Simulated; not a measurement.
TiSe2:

```xyz
3
Lattice="3.5360 0.0000 0.0000 -1.7680 3.0623 0.0000 0.0000 0.0000 6.0040" Properties=species:S:1:pos:R:3 pbc="T T T"
Se    1.7680    1.0208    4.4718
Se    0.0000    2.0415    1.5322
Ti    0.0000    0.0000    0.0000
```

Base run:

* Program: an electronic-structure code
* Functional: PBEsol
* Potentials or basis: built-in PAW
* Cutoff: 420 eV (not typed: the program's choice for these potentials)
* k mesh: 9 × 9 × 5
* Occupations: fermi-dirac, width 0.05 eV
* Spin: no spin polarisation

Its results: band gap on the k mesh none (metal or under the smearing width); pressure -2.3 GPa; largest force 0.096 eV/Å.

Question: The run is repeated on the same cell with these changes: functional from PBEsol to LDA; spin from no spin polarisation to spin-orbit coupling, no magnetisation; potential files from those of the base run to others of the same set. What comes out?

Answer: Band gap on the k mesh none (metal or under the smearing width); pressure -4.8 GPa; largest force 0.279 eV/Å.

Several settings changed at once, so the effect can't be laid on one alone.

Caveats: the PAW data sets come from PBE, with cores solved anew for the run's functional, which leaves a small shift of forces and pressure; this functional lacks dispersion, which binds the layers, so the pressure and a relaxed spacing across them are unreliable (some runs).

Timing: of two timed runs behind this (inputs of 3 atoms), the shorter needed 5.6 s of wall time and the longer 81 s, on 2 threads of Arm Neoverse V1. Among them: LDA band structure with spin-orbit coupling, 81 s. Launch command: `dft run input.yaml --threads 2 --pin off --max-ram 5120MiB --backend cpu --events-out ev --progress --plain --runs-dir out`. The hosts were shared, and the program was a development build.
